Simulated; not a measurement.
Crystal: TiRh.

```xyz
2
Lattice="2.9880 0.0000 0.0000 0.0000 2.9880 0.0000 0.0000 0.0000 3.3500" Properties=species:S:1:pos:R:3 pbc="T T T"
Rh    0.0000    0.0000    0.0000
Ti    1.4940    1.4940    1.6750
```

Base run:

```yaml
Program: an electronic-structure code
Functional: PBEsol
Potentials_or_basis: all-electron LAPW, scalar-relativistic
Cutoff: 263 eV (chosen from the basis error)
Basis_error_allowed: 0.001 eV/atom
k_mesh: 9 × 9 × 8
Occupations: fermi-dirac, width 0.05 eV
Spin: no spin polarisation
```

Its results: pressure -6.7 GPa.

Question: The run is repeated on the same cell with these changes: functional from PBEsol to LDA. What comes out?

Answer: Pressure -11.9 GPa.

LDA binds more tightly than PBEsol, so the same cell stands under less pressure.

Wall times with 2 atoms in the input: LDA band structure, 25 s; PBEsol band structure, 25 s. They ran on one thread of Intel Xeon at 2.7 GHz. This isn't a like-for-like benchmark. The hosts were shared with other jobs. The program was a development build.
